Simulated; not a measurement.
## Run times of several calculations on LiH6NO6

Cell: 28 atoms, space group Cmcm, a = 7.209 Å, b = 7.209 Å, c = 5.999 Å, α = 90.00°, β = 90.00°, γ = 123.70°.

All runs are DFT with the program on 1 thread of Arm Neoverse V1 (aarch64; 8 cores open to the job, memory cap 3.0 GiB, no GPU), a shared host.

Task: Rank the runs by wall time, shortest first.
A. single point at relaxed positions, PBE, gradients read without the response of the cores, 420 eV, 4×4×4 k-points, smearing 0.02 eV
B. relaxation of the ions, PBE, 420 eV, 4×4×4 k-points, smearing 0.02 eV
C. single point at relaxed positions, r2SCAN, 500 eV, 4×4×4 k-points, smearing 0.02 eV
D. single point at relaxed positions, PBE, 300 eV, 4×4×4 k-points, smearing 0.02 eV

Result: D (25 s, 0.53 GiB), A (44 s, 0.65 GiB), C (85 s, 1.2 GiB), B (3.9 min, 0.7 GiB).
